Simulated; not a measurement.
# CdTe: a sublattice moved along a line

The calculation used DFT PBEsol, scalar-relativistic, plane waves, PAW. The runs took a 420 eV cutoff, a Γ-centred 6×6×4 mesh and Gaussian smearing (0.05 eV). Spin–orbit coupling is left out, which matters for the heavy elements here. No spin polarisation. Energies are free energies at this smearing, counted from the undisturbed cell; pressure is positive in compression.

The starting cell (relaxed at this level; this wurtzite form isn't the usual structure):

```
CELL_PARAMETERS angstrom
2.29139 -3.96890 0.00000
2.29139 3.96890 0.00000
0.00000 0.00000 7.51642
ATOMIC_POSITIONS crystal
Cd 0.83313 0.16687 0.00028
Cd 0.16687 0.83313 0.50028
Te 0.16638 0.83362 0.87472
Te 0.83362 0.16638 0.37472
```

Every Cd atom is moved by x along the Cartesian unit vector (0.000, 0.000, 1.000); the cell and all other atoms stay fixed.

```tsv
x (Å)	ΔE (meV/cell)	force along x on the moved atoms (eV/Å)	pressure (GPa)	gap on the mesh (eV)
-0.1000	?	?	0.2	0.73
-0.0750	22.5	0.57	0.1	0.73
-0.0500	10.4	0.40	0.1	0.72
0.0000	0.0	0.01	0.0	0.69
0.0250	2.6	-0.22	0.0	0.67
0.0750	26.3	-0.74	0.1	0.65
0.1000	48.6	?	?	0.63
```

(1) Give the withheld values.

Results:

(1) ΔE (meV/cell) at x (Å) = -0.1000: 38.6; force along x on the moved atoms (eV/Å) at x (Å) = -0.1000: 0.72; force along x on the moved atoms (eV/Å) at x (Å) = 0.1000: -1.04; pressure (GPa) at x (Å) = 0.1000: 0.1.

Cost: 7 runs of about 1.9 core-minutes in all, on AMD EPYC 7R13 Processor (Zen 3) (shared hosts).